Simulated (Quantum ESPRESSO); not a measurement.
Runs of Quantum ESPRESSO 7.5 on HfS2. It takes space group P-3m1 (No. 164, trigonal). The conventional cell has a = 3.640 Å, b = 3.640 Å, c = 6.056 Å, α = 90.00°, β = 90.00°, γ = 120.00°. Around Hf (site symmetry -3m) lie 6 S at 2.54 Å. S (site symmetry 3m) is surrounded by 3 Hf at 2.54 Å. The cell is a database's computed one.

```csv
task,level,potentials or basis,spin,cell,most ionic steps,forc conv thr,etot conv thr,ion dynamics,cell dynamics,gap on the mesh (eV),pressure (GPa),largest force (eV/Å)
relaxation of cell and atoms,PBEsol,PseudoDojo 0.4.1 SR PBEsol standard,off,relaxed to 0.3 kbar,40,0.0004 Ry/bohr,1e-05 Ry,bfgs,bfgs,1.00,0.0,-
relaxation of cell and atoms,PBE+D3(BJ),PseudoDojo 0.4.1 SR PBE standard,off,relaxed to 0.3 kbar,40,0.0004 Ry/bohr,1e-05 Ry,bfgs,bfgs,(d),0.0,-
band structure,LDA,PseudoDojo 0.4.1 SR LDA standard,off,as given,-,-,-,-,-,1.07,-4.6,(b)
band structure,PBEsol,PseudoDojo 0.4.1 SR PBEsol standard,off,as given,-,-,-,-,-,(a),-1.6,0.04
band structure,PBE,PseudoDojo 0.4 FR PBE standard,"SOC, no magnetisation",as given,-,-,-,-,-,1.20,(c),0.19
```

Alike in all rows: k mesh 8 × 8 × 5; cutoff (eV) 789; smearing fermi-dirac 0.05 eV.

Problem. Estimate the missing entries.

Solution. (a) 1.14; (b) 0.30; (c) 1.7; (d) 0.95.

Caveats: spin-orbit coupling is left out, which moves the levels of the heavy elements (some runs); this functional lacks dispersion, which binds the layers, so the pressure and a relaxed spacing across them are unreliable (some runs); an odd mesh through Γ misses points on the zone boundary, where band edges often lie (some runs).

A k mesh can miss the band edges, and rows without SOC leave out spin-orbit coupling on Hf.

Wall-clock times with 3 atoms in the input: PBEsol band structure, 67 s; LDA band structure, 69 s; PBE+D3(BJ) cell relaxation, 6 min; PBE band structure with spin-orbit coupling, 6.1 min; PBEsol cell relaxation, 8 min. They ran on one thread of Intel Xeon Platinum 8488C (Sapphire Rapids). Launch command of the longest: `OMP_NUM_THREADS=1 pw.x -in pw.in > pw.out`. Each time covers all that its run computed. The hosts were shared, so the times are rough.
